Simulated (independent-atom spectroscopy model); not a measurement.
**Data sheet for GeBi₂O₅ from an independent-atom model**

Density 8.192 g/cm³ (from a cell in the Crystallography Open Database); formula mass 571 g/mol; mass fractions Ge 12.7 %, Bi 73.3 %, O 14.0 %.

**Photoelectron survey.** Simulated without chemical shifts from Dirac-Slater cross sections, dipole angular factors and TPP-2M paths; analyser transmission is flat. The TPP-2M gap parameter is set to 0, which shortens the paths if the solid is an insulator. At this photon energy non-dipole terms are ignored and TPP-2M is extrapolated. Listed are full shells bound by more than 14 eV, with kinetic energy above 150 eV and area above 1 % of the strongest (a doublet is listed only if both partners pass the cuts on binding and kinetic energy, and then whole if its stronger partner passes 1 %); Auger lines and the 2s levels of N, O and F are left out, and shallow levels are bands in real solids.

Conditions: photon energy 2984.3 eV, 54.7° between source and analyser.

```
binding energy (eV)  assignment  relative intensity
               23.8    Bi 5d5/2                 8.5
               26.9    Bi 5d3/2                 6.2
               92.6    Bi 5p3/2                 8.4
              119.0    Bi 5p1/2                 3.9
              120.8    Ge 3p3/2                 4.0
              124.9    Ge 3p1/2                 2.1
              157.0    Bi 4f7/2                27.4
              159.3       Bi 5s                 3.5
              162.3    Bi 4f5/2                21.9
              180.1       Ge 3s                 3.0
              440.1    Bi 4d5/2                59.3
              464.0    Bi 4d3/2                42.3
              532.0        O 1s                17.2
              678.8    Bi 4p3/2                35.6
              805.2    Bi 4p1/2                14.7
              939.0       Bi 4s                11.3
             1217.0    Ge 2p3/2                23.6
             1248.1    Ge 2p1/2                12.3
             1414.6       Ge 2s                11.8
             2580.0    Bi 3d5/2               100.0
             2688.0    Bi 3d3/2                58.5
```

**X-ray optical constants.** Computed refractive index n = 1 − δ + iβ (Henke tables, independent atoms, no near-edge structure). The attenuation length counts photoabsorption alone, and no critical angle is given where β exceeds 0.3 δ.

```
hν (eV)          δ          β  attenuation length (μm)  critical angle (°)
   71.4  5.652e-02  9.369e-02                   0.0147                   –
  183.3  1.493e-02  5.396e-03                   0.0997                   –
    200  1.218e-02  4.556e-03                    0.108                   –
    985  1.003e-03  4.337e-04                    0.231                   –
 2293.2  2.051e-04  3.829e-05                     1.12                1.16
 9251.7  1.590e-05  1.100e-06                     9.70               0.323
22162.9  2.864e-06  1.935e-07                     23.0               0.137
```

The total electron density is 2.06 per Å³.

**Core-loss edges.** Calculated core-loss signals from Born partial cross sections, each subshell integrated from its own tabulated edge; fine structure, white lines and giant resonances are missing. Listed are K, p, d and f edges from 35 to 3200 eV; where a pair is split by more than 0.35 of the window only the lower edge is given, and overlap of windows is ignored.

Conditions: 300 keV beam, collection semi-angle 10 mrad, window 200 eV.

```csv
edge (eV),assignment,relative intensity,cross section (b)
93,"Bi O2,3",76.4,28200
121,"Ge M2,3",22.9,16800
157,"Bi N6,7",100.0,36800
440,"Bi N4,5",9.1,3340
532,O K,13.6,2010
679,Bi N3,2.0,733
1217,"Ge L2,3",1.5,1080
2580,Bi M5,0.49,180
3177,Bi M3,0.083,30.4
```

**Photon attenuation.** Calculated by the mixture rule from the Elam, Ravel and Sieber tables (narrow beam).

```
hν (keV)  μ/ρ (cm²/g)  half-value layer (mm)  photo (%)  coherent (%)  incoherent (%)
   8.048        181.9                0.00465       97.4           2.6             0.0
      15        96.85                0.00874       97.2           2.7             0.1
      30        24.91                 0.0340       95.2           4.4             0.4
      40        11.78                 0.0718       93.0           6.1             0.9
      80        1.992                  0.425       82.3          12.1             5.5
     100        4.295                  0.197       93.6           3.9             2.5
     182       0.9911                  0.854       84.2           5.9             9.9
     348       0.2538                   3.33       60.9           7.0            32.1
     519       0.1370                   6.18       42.6           6.1            51.4
   661.7       0.1023                   8.27       32.7           5.1            62.2
```
